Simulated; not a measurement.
Single points with PBE, PAW, spin-restricted, at the geometries given.

Question: Which of them gave these results: no gap, pressure -7.1 GPa, largest force 1.07 eV/Å, largest positive Bader charge +0.85 e?
A.
Li4H4Rh (420 eV, 7×7×7 mesh on the cell that ran, as a rule the primitive one, fermi-dirac 0.1 eV)
```
Li H Rh
1.0
     0.00000    0.00000    4.17112
     3.21378   -3.21378    2.08556
     3.21378    3.21378   -2.08556
Li H Rh
4 4 1
Direct
  0.21100 0.18400 0.60600
  0.39500 0.39400 0.18400
  0.78900 0.81600 0.39400
  0.60500 0.60600 0.81600
  0.29200 0.77400 0.35800
  0.06600 0.64200 0.77400
  0.70800 0.22600 0.64200
  0.93400 0.35800 0.22600
  0.00000 0.00000 0.00000
```
B.
ThRu2 (420 eV, 8×8×8 mesh on the cell that ran, as a rule the primitive one, fermi-dirac 0.1 eV)
```
Ru Th
1.0
     0.00000    3.88533    3.88533
     3.88533    0.00000    3.88533
     3.88533    3.88533    0.00000
Ru Th
4 2
Direct
  0.62500 0.62500 0.62500
  0.12500 0.62500 0.62500
  0.62500 0.62500 0.12500
  0.62500 0.12500 0.62500
  0.00000 0.00000 0.00000
  0.25000 0.25000 0.25000
```
C.
ThIn3 (420 eV, 7×7×7 mesh on the cell that ran, as a rule the primitive one, fermi-dirac 0.1 eV)
Space group Pm-3m (No. 221). a = 5.003 Å, b = 5.003 Å, c = 5.003 Å, α = 90.00°, β = 90.00°, γ = 90.00°
```tsv
atom	site	symmetry	x	y	z
Th	1a	m-3m	0.0000	0.0000	0.0000
In	3c	4/mm.m	0.0000	0.5000	0.5000
```

Answer: A. The others gave ThRu2: no gap, -6.1 GPa; ThIn3: no gap, -7.0 GPa.

Origins: ThRu2, a database entry at a rescaled volume; Li4H4Rh, a database entry at a rescaled volume; ThIn3, a database entry at a rescaled volume. Caveats for one or more cells: many states at the Fermi level without spin polarisation, so a magnetic state may lie lower.

Run times: 3 timed runs behind this (inputs of 4 to 9 atoms) took 15 to 68 s of wall time each, on one thread (processor not recorded). The program was a development build.
